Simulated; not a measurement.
**Mg3Zn: what symmetry allows forces and stress to be**

```
CELL_PARAMETERS angstrom
4.27552 0.00000 0.00000
0.00000 4.27552 0.00000
0.00000 0.00000 4.27552
ATOMIC_POSITIONS crystal
Mg 0.50000 0.50000 0.03508
Mg 0.50000 0.00000 0.50000
Mg 0.00000 0.50000 0.50000
Zn 0.00000 0.00000 0.00000
```

These are results of DFT PBE, scalar-relativistic, plane waves, PAW, not measurements.

Settings: cutoff 420 eV, Γ-centred mesh 8×8×8 on the computed 4-atom cell, Gaussian smearing of 0.05 eV; no spin polarisation.

This distorted cell has space group P4mm, with 8 operations.

Problem. Without a calculation: in which directions can each atom feel a force?

Solution. A force must be left unchanged by every operation that keeps its atom in place, so it lies in the space that those operations leave fixed. Atoms that the group maps onto each other feel forces of one size.
```csv
atom,site symmetry,operations at the site,equivalent to atom,allowed force (Cartesian)
Mg1,4mm,8,1,"along (0.00, 0.00, 1.00)"
Mg2,2mm.,4,2,"along (0.00, 0.00, 1.00)"
Mg3,2mm.,4,2,"along (0.00, 0.00, 1.00)"
Zn4,4mm,8,4,"along (0.00, 0.00, 1.00)"
```

That leaves 3 independent force components of 12, tied by 1 condition that the forces sum to zero, so 2 remain. A relaxation in this cell that keeps the symmetry moves the atoms in these directions alone.

Problem. And the stress tensor?

Solution. It must be invariant under the point group, which leaves 2 independent components: yz, xz, xy vanish; xx = yy.

Problem. Do the computed values obey this?

Solution. Yes. Forces (eV/Å):
```
Mg1  0.000  0.000 -0.731
Mg2  0.000  0.000  0.345
Mg3  0.000  0.000  0.345
Zn4  0.000  0.000  0.041
```

Stress (GPa, compression positive, xx yy zz yz xz xy): 1.98 1.98 1.88 0.00 0.00 0.00. The program imposes the same operations on density, forces and stress, so this confirms the analysis and is no independent test of the calculation.

Cost: the PBE single point behind this (4 atoms in its input) needed 23 s on one thread (processor not recorded). Command: `dft run input.yaml --threads 1 --pin off --max-ram 1331MiB --backend cpu --events-out ev --progress --plain --runs-dir out`. The program was a development build.
